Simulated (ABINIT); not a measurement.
# YN (F-43m) in ABINIT: settings compared, part 2 of 2

ABINIT 10.8.3 (patched build). The steps go on from the part before.

## (4) Equation of state, r2SCAN

The input, run.abi:

```
ndtset 7
getwfk -1
scalecart1 3*0.9795861087
scalecart2 3*0.9864848297
scalecart3 3*0.9932883884
scalecart4 3*1.0000000000
scalecart5 3*1.0066227096
scalecart6 3*1.0131594038
scalecart7 3*1.0196128224

pp_dirpath "./"
pseudos "Y.GGA_PBE-JTH.xml, N.GGA_PBE-JTH.xml"

acell 3.7448276137 3.7448276137 3.7448276137 Angstrom
rprim
     0.0000000000     0.7071067812     0.7071067812
     0.7071067812     0.0000000000     0.7071067812
     0.7071067812     0.7071067812     0.0000000000
ntypat 2
znucl 39 7
natom 2
typat 1 2
xred
     0.0000000000     0.0000000000     0.0000000000
     0.2500000000     0.2500000000     0.2500000000

ecut 31.0
pawecutdg 53.0

kptopt 1
ngkpt 9 9 9
nshiftk 1
shiftk 0.0 0.0 0.0

ixc -497498
usekden 1
pawxcdev 0

nband 12
occopt 3
tsmear 0.05 eV

nstep 100
tolvrs 1.0e-7

iomode 3
prtwf 1
prtden 0
prteig 0
prtebands 0
enunit 1
```

Potentials or basis: JTH PAW PBE v2.0.

Launch:

```
abinit run.abi > log 2>&1
```

run.abo:

```text
.Version 10.8.3 of ABINIT
 DATASET    1 : space group F-4 3 m (#216); Bravais cF (face-center cubic)
================================================================================
 Values of the parameters that define the memory need for DATASET  1.
     intxc =       0    ionmov =       0      iscf =      17    lmnmax =      18
     lnmax =       6     mgfft =      36  mpssoang =       3    mqgrid =    3001
     natom =       2  nloc_mem =       2    nspden =       1   nspinor =       1
    nsppol =       1      nsym =      24    n1xccc =       1    ntypat =       2
    occopt =       3   xclevel =       2
       mpw =        1964          nfft =       46656          nkpt =          35
 PAW method is used; the additional fine FFT grid is defined by:
   mgfftf=        48    nfftf =    110592
================================================================================
================================================================================
[... 71 lines left out ...]
 DATASET    7 : space group F-4 3 m (#216); Bravais cF (face-center cubic)
================================================================================
 Values of the parameters that define the memory need for DATASET  7.
     intxc =       0    ionmov =       0      iscf =      17    lmnmax =      18
     lnmax =       6     mgfft =      40  mpssoang =       3    mqgrid =    3001
     natom =       2  nloc_mem =       2    nspden =       1   nspinor =       1
    nsppol =       1      nsym =      24    n1xccc =       1    ntypat =       2
    occopt =       3   xclevel =       2
       mpw =        2204          nfft =       64000          nkpt =          35
 PAW method is used; the additional fine FFT grid is defined by:
   mgfftf=        48    nfftf =    110592
================================================================================
================================================================================

--------------------------------------------------------------------------------
------------- Echo of variables that govern the present computation ------------
--------------------------------------------------------------------------------
 -outvars: echo values of preprocessed input variables --------
            acell      7.0766985786E+00  7.0766985786E+00  7.0766985786E+00 Bohr
              amu      8.89058500E+01  1.40067400E+01
             ecut      3.10000000E+01 Hartree
           enunit           1
[... 1258 lines left out ...]

 getcut : COMMENT -
  Note that boxcut > 2.2 ; recall that boxcut=Gcut(box)/Gcut(sphere) = 2
  is sufficient for exact treatment of convolution.
  Such a large boxcut is a waste : you could raise ecut
  e.g. ecut=   37.913840 Hartrees makes boxcut=2

 Fine grid specifications (used for densities):

 getcut: wavevector=  0.0000  0.0000  0.0000  ngfft=  48  48  48
         ecut(hartree)=     53.000   => boxcut(ratio)=   2.02989
--------------------------------------------------------------------------------
[... 150 lines left out ...]
-Cartesian components of stress tensor (GPa)         [Pressure= -4.7910E+00 GPa]
- sigma(1 1)=  4.79102127E+00  sigma(3 2)=  0.00000000E+00
- sigma(2 2)=  4.79102127E+00  sigma(3 1)=  0.00000000E+00
- sigma(3 3)=  4.79102127E+00  sigma(2 1)=  0.00000000E+00

== END DATASET(S) ==============================================================
================================================================================

 -outvars: echo values of variables after computation  --------
            acell      7.0766985786E+00  7.0766985786E+00  7.0766985786E+00 Bohr
           etotal1    -3.5896167964E+01
           etotal2    -3.5896774533E+01
           etotal3    -3.5897217619E+01
           etotal4    -3.5897454126E+01
           etotal5    -3.5897041276E+01
           etotal6    -3.5896079172E+01
           etotal7    -3.5895036548E+01
            fcart1    -3.0761594616E-27  1.2084912170E-27  1.5380797308E-27
                       3.0761594616E-27 -1.2084912170E-27 -1.5380797308E-27
            fcart2    -0.0000000000E+00 -0.0000000000E+00 -0.0000000000E+00
                      -0.0000000000E+00 -0.0000000000E+00 -0.0000000000E+00
            fcart3    -2.1669458969E-28 -3.2504188453E-28  8.6677835874E-28
                       2.1669458969E-28  3.2504188453E-28 -8.6677835874E-28
            fcart4    -8.6096087906E-28 -8.6096087906E-28  2.5828826372E-27
                       8.6096087906E-28  8.6096087906E-28 -2.5828826372E-27
            fcart5     1.6036809351E-28 -5.3456031170E-29 -5.3456031170E-29
                      -1.6036809351E-28  5.3456031170E-29  5.3456031170E-29
[... 38 lines left out ...]
                       0.0000000000E+00  0.0000000000E+00  0.0000000000E+00
           xangst1     0.0000000000E+00  0.0000000000E+00  0.0000000000E+00
                       1.2969685794E+00  1.2969685794E+00  1.2969685794E+00
           xangst2     0.0000000000E+00  0.0000000000E+00  0.0000000000E+00
                       1.3061024619E+00  1.3061024619E+00  1.3061024619E+00
           xangst3     0.0000000000E+00  0.0000000000E+00  0.0000000000E+00
                       1.3151103498E+00  1.3151103498E+00  1.3151103498E+00
           xangst4     0.0000000000E+00  0.0000000000E+00  0.0000000000E+00
                       1.3239965000E+00  1.3239965000E+00  1.3239965000E+00
           xangst5     0.0000000000E+00  0.0000000000E+00  0.0000000000E+00
                       1.3327649444E+00  1.3327649444E+00  1.3327649444E+00
           xangst6     0.0000000000E+00  0.0000000000E+00  0.0000000000E+00
                       1.3414195046E+00  1.3414195046E+00  1.3414195046E+00
           xangst7     0.0000000000E+00  0.0000000000E+00  0.0000000000E+00
                       1.3499638082E+00  1.3499638082E+00  1.3499638082E+00
             xred      0.0000000000E+00  0.0000000000E+00  0.0000000000E+00
                       2.5000000000E-01  2.5000000000E-01  2.5000000000E-01
 Calculation completed.
```

Wall time 25 min (1 thread of Intel Xeon at 2.50GHz (Skylake/Cascade Lake), shared host); peak memory 0.21 GiB.

Results:

* Equilibrium volume: 18.45 Å³/atom (rough: see the caveat)
* Bulk modulus: 114 GPa (rough)

Energy against volume, from the lowest point:
| volume (Å³/atom) | energy (meV/atom) |
| --- | --- |
| 17.453 | 17.50 |
| 17.825 | 9.25 |
| 18.196 | 3.22 |
| 18.567 | 0.00 |
| 18.939 | 5.62 |
| 19.310 | 18.71 |
| 19.681 | 32.89 |

Caveat: pressures at fixed basis lie under the slope of the energies; the fit is doubtful: noisy points or a state that changes with volume; the PAW data sets were made with another functional, which shifts forces and pressure a little.
